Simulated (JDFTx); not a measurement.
**BN in JDFTx: the effect of electric field**

Slab: BN, a slab with vacuum.

```xyz
8
Lattice="2.5017 0.0000 0.0000 1.2493 2.1674 0.0000 0.0000 0.0000 25.4859" Properties=species:S:1:pos:R:3 pbc="T T T"
B     1.8753    1.0836    7.5000
N     3.1259    1.8062    7.5000
B     3.7508    2.1673   10.9953
N     1.2504    0.7225   10.9953
B     1.8753    1.0836   14.4906
N     3.1259    1.8062   14.4906
B     3.7508    2.1673   17.9859
N     1.2504    0.7225   17.9859
```

Alike in all runs:

| Property | Result |
| --- | --- |
| Program | JDFTx 1.7.0 (patched build) |
| Task | finite electric field |
| Functional | LDA |
| Potentials or basis | PseudoDojo-SR-LDA-0.4.1-standard with smoothed tails |
| Cutoff | 1143 eV |
| Density cutoff | 4572 eV |
| k mesh | 6 × 6 × 1 |
| Occupations | fermi-dirac, width 0.05 eV |
| Spin | no spin polarisation |

| electric field | gap on the mesh (eV) | largest force (eV/Å) |
| --- | --- | --- |
| -0.3 V/Å | 3.04 | 0.12 |
| 0 V/Å | ? | ? |
| 0.15 V/Å | 3.53 | 0.08 |
| 0.3 V/Å | 3.04 | 0.12 |

Problem. What does the run with electric field 0 V/Å give?

Solution. gap on the mesh 3.85 eV; largest force 0.04 eV/Å.

Worked out: The gap on the mesh follows no smooth curve through the other rows. The largest force follows no smooth curve through the other rows.

Caveats: all runs use coarse meshes; the slab's dipole is good to some per cent; the empty levels aren't tightly converged.

A k mesh can miss the band edges.

Timing: 4 timed runs behind this (inputs of 8 atoms) took 4.7 to 5.5 min of wall time each, on one thread of Arm Neoverse V1. Launch command: `jdftx -c 1 -i BN.in -o BN.out`. The hosts were shared with other jobs.
